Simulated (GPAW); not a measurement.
TiS2:

```
Ti S
1.0
     3.41200    0.00000    0.00000
    -1.70600    2.95488    0.00000
     0.00000    0.00000    5.69500
Ti S
1 2
Direct
  0.00000 0.00000 0.00000
  0.66667 0.33333 0.75000
  0.33333 0.66667 0.25000
```

| Property | Result |
| --- | --- |
| Program | GPAW 26.7.0 |
| Task | relaxation of cell and atoms |
| Functional | PBE |
| Potentials or basis | GPAW PAW data sets (gpaw-data 1.2.1) |
| Cutoff | 600 eV |
| Basis | pw |
| k mesh | 9 × 9 × 5 |
| Occupations | fermi-dirac, width 0.05 eV |
| Spin | no spin polarisation |

At the start: pressure 0.4 GPa; volume 19.14 Å³/atom.

Task: How do energy, volume and symmetry change on relaxing?

Result: Over 11 steps the energy falls by 11.0 meV/atom and the volume is 20.87 Å³/atom (+9.1 %); space group P-3m1 (No. 164, to 0.05 Å).

The path:
| step | energy change (eV) | largest force (eV/Å) | pressure (GPa) | volume (Å³) |
| --- | --- | --- | --- | --- |
| 1 | 0.0000 | 0.0959 | 0.39 | 57.42 |
| 2 | -0.0006 | 0.0887 | 0.41 | 57.46 |
| 3 | -0.0160 | 0.1560 | 1.01 | 59.22 |
| 4 | -0.0191 | 0.1586 | 0.86 | 59.75 |
| 5 | -0.0277 | 0.0731 | -0.02 | 61.48 |
| 6 | -0.0297 | 0.0216 | -0.37 | 62.04 |
| 7 | -0.0307 | 0.0066 | -0.51 | 62.34 |
| 8 | -0.0322 | 0.0369 | -0.58 | 62.72 |
| 9 | -0.0332 | 0.0407 | -0.41 | 62.91 |
| 10 | -0.0333 | 0.0179 | -0.15 | 62.80 |
| 11 | -0.0329 | 0.0019 | -0.02 | 62.62 |

Final structure:
```
Ti S
1.0
     3.41052    0.00000    0.00000
    -1.70526    2.95360    0.00000
     0.00000    0.00000    6.21616
Ti S
1 2
Direct
  0.00000 0.00000 0.00000
  0.66667 0.33333 0.77085
  0.33333 0.66667 0.22915
```

Caveat: the real-space grid changes only in steps as the cell moves; this functional lacks dispersion, which binds the layers, so the pressure and a relaxed spacing across them are unreliable.

The PBE cell relaxation behind this (3 atoms in its input) took 7.7 min of wall time on one thread of Arm Neoverse V1. The host was shared with other jobs.
